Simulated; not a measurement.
Level of theory: DFT PBE, scalar-relativistic, plane waves, PAW. Settings: cutoff 420 eV, Γ-centred meshes spaced at most about 0.3 Å⁻¹, and about 0.25 Å⁻¹ or finer for metals (2π included), Gaussian smearing. No spin polarisation.

Temperature and zero-point effects are left out.

Problem. Which of these relaxed structures of GaAsO₄ is the lowest in energy?
A.

```cif
data_structure
_symmetry_space_group_name_H-M 'I4_1/amd:1'
_symmetry_Int_Tables_number 141
_cell_length_a 6.4392
_cell_length_b 6.4392
_cell_length_c 6.2698
_cell_angle_alpha 90.000
_cell_angle_beta 90.000
_cell_angle_gamma 90.000
_cell_volume 259.97
loop_
_atom_site_label
_atom_site_type_symbol
_atom_site_symmetry_multiplicity
_atom_site_Wyckoff_symbol
_atom_site_fract_x
_atom_site_fract_y
_atom_site_fract_z
_atom_site_occupancy
Ga1 Ga 4 a 0.00000 0.50000 0.25000 1
As1 As 4 b 0.50000 0.00000 0.25000 1
O1 O 16 h 0.50000 0.30605 0.81287 1
```

B.

```cif
data_structure
_symmetry_space_group_name_H-M 'Pm-3m'
_symmetry_Int_Tables_number 221
_cell_length_a 7.1761
_cell_length_b 7.1761
_cell_length_c 7.1761
_cell_angle_alpha 90.000
_cell_angle_beta 90.000
_cell_angle_gamma 90.000
_cell_volume 369.55
loop_
_atom_site_label
_atom_site_type_symbol
_atom_site_symmetry_multiplicity
_atom_site_Wyckoff_symbol
_atom_site_fract_x
_atom_site_fract_y
_atom_site_fract_z
_atom_site_occupancy
Ga1 Ga 3 d 0.00000 0.50000 0.00000 1
As1 As 3 c 0.50000 0.00000 0.50000 1
O1 O 12 h 0.74177 0.50000 0.00000 1
```

C.

```cif
data_structure
_symmetry_space_group_name_H-M 'P3_121'
_symmetry_Int_Tables_number 152
_cell_length_a 5.1089
_cell_length_b 5.1089
_cell_length_c 11.6361
_cell_angle_alpha 90.000
_cell_angle_beta 90.000
_cell_angle_gamma 120.000
_cell_volume 263.02
loop_
_atom_site_label
_atom_site_type_symbol
_atom_site_symmetry_multiplicity
_atom_site_Wyckoff_symbol
_atom_site_fract_x
_atom_site_fract_y
_atom_site_fract_z
_atom_site_occupancy
Ga1 Ga 3 a 0.45568 0.00000 0.33333 1
As1 As 3 b 0.45494 0.00000 0.83333 1
O1 O 6 c 0.29095 0.40061 0.12722 1
O2 O 6 c 0.39731 0.31122 0.38394 1
```

Solution. C. The next of these, A, lies 232 meV/atom higher. Forms: C P3_121; A I4_1/amd; B Pm-3m. Counting O atoms around As and Ga (those within 1.25 times the shortest such distance or 1.15 times the sum of covalent radii, 1.27 where that leaves under three; a plus sign parts nearer from farther groups): C has Ga 4, As 4; A has Ga 4+4, As 4; B has Ga 4, As 4. Origin: A and B, invented; C, reached from a Materials Project cell.

Cells relaxed within their symmetry can be saddle points. Some structure types and database cells were kept out of the candidates from the start, so a known form may be missing.
